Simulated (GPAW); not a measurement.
Crystal: TiNi.

```
CELL_PARAMETERS angstrom
2.98807 0.00000 0.00000
0.00000 2.98807 0.00000
0.00000 0.00000 2.98807
ATOMIC_POSITIONS crystal
Ni 0.00000 0.00000 0.00000
Ti 0.50000 0.50000 0.50000
```

The cell comes from a database or a generator and needn't be the stable form of this composition.

Base run:

| Item | Value |
| --- | --- |
| Program | GPAW 26.7.0 |
| Functional | PBEsol |
| Potentials or basis | PAW data sets generated in the run's folder for this functional |
| Cutoff | 600 eV |
| Basis | pw |
| k mesh | 9 × 9 × 9 |
| Occupations | fermi-dirac, width 0.05 eV |
| Spin | collinear spin, ferromagnetic start |
| Starting moments | [1.0, 1.0] μB |

Its results: pressure -2.6 GPa; net moment 0.00 μB per cell.

Task: The run is repeated on the same cell with these changes: functional from PBEsol to BLYP. What comes out?

Result: Pressure 9.3 GPa; net moment 0.00 μB per cell.

BLYP binds less tightly than PBEsol, so the same cell stands under more pressure.

Caveats: the stock nickel data set gives pressures a few GPa off other programs.

Not every run made on this cell is shown here.

Wall-clock times with 2 atoms in the input: PBEsol single point, 49 s on one thread of Arm Neoverse V2; BLYP band structure, 1.9 min on one thread of Arm Neoverse V1. Each time covers all that its run computed. The hosts were shared with other jobs.
